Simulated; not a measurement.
# Ga2CoS4: single point with RPBE+U

Ga2CoS4:

```
CELL_PARAMETERS angstrom
-2.64599 2.64599 5.25685
2.64599 -2.64599 5.25685
2.64599 2.64599 -5.25685
ATOMIC_POSITIONS crystal
Ga 0.25000 0.75000 0.50000
Ga 0.50000 0.50000 0.00000
Co 0.00000 0.00000 0.00000
S 0.63281 0.12513 0.01147
S 0.37866 0.36719 0.49232
S 0.87487 0.88634 0.50768
S 0.11366 0.62134 0.98853
```

The cell comes from a database or a generator and needn't be the stable form of this composition.

* Program: an electronic-structure code
* Task: single point
* Functional: RPBE
* Potentials or basis: built-in PAW
* Cutoff: 420 eV (not typed: the program's choice for these potentials)
* k mesh: 7 × 7 × 7
* Occupations: fermi-dirac, width 0.05 eV
* Spin: collinear spin, ferromagnetic start
* Starting moments: [0.0, 0.0, 2.0, 0.0, 0.0, 0.0, 0.0] μB
* Hubbard terms: Co d U = 5 eV

```json
{
 "Pressure": "4.4 GPa",
 "Largest force": "0.717 eV/Å",
 "Band gap on the k mesh": "1.65 eV, indirect (least direct gap 1.80 eV)",
 "Net moment": "3.00 μB per cell",
 "Absolute moment": "3.02 μB per cell",
 "Site moments": "Ga +0.01; Co +2.40; S +0.04 μB"
}
```

Forces on the atoms (eV/Å):
```
Ga   0.000  0.000  0.000
Ga   0.000  0.000  0.000
Co   0.000  0.000  0.000
S    0.429 -0.410 -0.403
S    0.410  0.429  0.403
S   -0.410 -0.429  0.403
S   -0.429  0.410 -0.403
```

Levels at points of the mesh, in eV from the valence-band top:
Spin up:
| k point | band 33 | band 34 | band 35 | band 36 | band 37 | band 38 |
| --- | --- | --- | --- | --- | --- | --- |
| (0.00, 0.00, 0.00) | 0.00 | 0.00 | 0.00 | 2.22 | 3.24 | 3.53 |
Spin down:
```csv
k point,band 29,band 30,band 31,band 32,band 33,band 34,band 35,band 36
"(0.00, 0.00, 0.00)",-1.95,-1.07,-0.90,-0.90,1.87,2.21,2.21,2.38
```

Eigenvalues of the final occupation matrices:
```
  site  spin  trace               eigenvalues
site 1     1   4.95  0.99 0.99 0.99 0.99 0.99
site 1     2   2.60  0.20 0.20 0.22 0.99 0.99
```

It took 4.6 min on 4 threads of Arm Neoverse N1, with other jobs on the host, peak memory 4.7 GiB.

Caveat: the magnetic or orbital state may not be the lowest; odd divisions of the mesh miss points on the zone boundary, where band edges often lie, so the gap on the mesh can be too wide; a cell with one magnetic atom can't hold antiferromagnetic order, which such compounds often take; the PAW data sets come from PBE, with cores solved anew for the run's functional, which leaves a small shift of forces and pressure. A k mesh can miss the band edges.
